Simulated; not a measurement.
SnIr: frozen-core PAW against all-electron methods

```
CELL_PARAMETERS angstrom
3.96669 0.00000 0.00000
-1.98334 3.43525 0.00000
0.00000 0.00000 5.61117
ATOMIC_POSITIONS crystal
Sn 0.33333 0.66667 0.25000
Sn 0.66667 0.33333 0.75000
Ir 0.00000 0.00000 0.00000
Ir 0.00000 0.00000 0.50000
```

Atom numbers follow the list: Sn1, Sn2, Ir3, Ir4.

The cell is COD entry 1538816, as deposited and not checked against the literature; nothing was relaxed. It differs from other determinations. The listed cell was then made from it by scaling, straining or moving an atom.

No spin–orbit coupling, which matters for the heavy atoms here.

All numbers are computed: DFT, PBEsol, PAW with the program's default frozen-core files, scalar-relativistic; DFT, PBEsol, all-electron PAW with datasets made for the crystal, scalar-relativistic; DFT, PBEsol, all-electron LAPW, scalar-relativistic.

For PAW: a Γ-centred 11×11×7 k mesh, Fermi–Dirac smearing of 0.05 eV, cutoff 420 eV, no spin polarisation; the PAW files were made with PBE, and the program remakes their frozen cores for this functional. The crystal-made all-electron datasets (AE datasets) take a cutoff of 280 eV at this cell. LAPW targets a basis error of 1 meV/atom. The runs share mesh, smearing and spin set-up. Plane-wave (PAW) pressures include the program's estimate of the Pulay term.

Stress and pressure are positive in compression.

The change that made this cell: volume scaled by 0.99.

No spin–orbit coupling: at heavy atoms the gradients can be off by tens of per cent for that reason.

In a metal, gradients converge slowly with the k mesh: the values move by tens of per cent from one mesh to another, at times in sign, so only the comparison on one mesh counts.

```tsv
quantity	PAW	AE datasets	LAPW
pressure (GPa)	0.63	0.58	0.59
stress xx (GPa)	?	0.95	0.95
stress zz (GPa)	-0.11	-0.15	-0.15
largest principal field gradient Vzz at Sn1 (10²¹ V/m²)	6.32	6.38	–
largest principal field gradient Vzz at Ir3 (10²¹ V/m²)	-30.31	-29.60	–
```

Question: Give the missing entry: row "stress xx (GPa)", column "PAW".

Answer: 1.00.

Timing: 3 timed runs behind this (inputs of 4 atoms) needed 6.8 to 60 s of wall time each, on one thread of Intel Xeon 6975P-C (Granite Rapids). Launch command: `dft run input.yaml --threads 1 --pin off --max-ram 4096MiB --backend cpu --events-out ev --progress --plain --runs-dir out`. The hosts were shared, so the times are rough. The program was a development build.
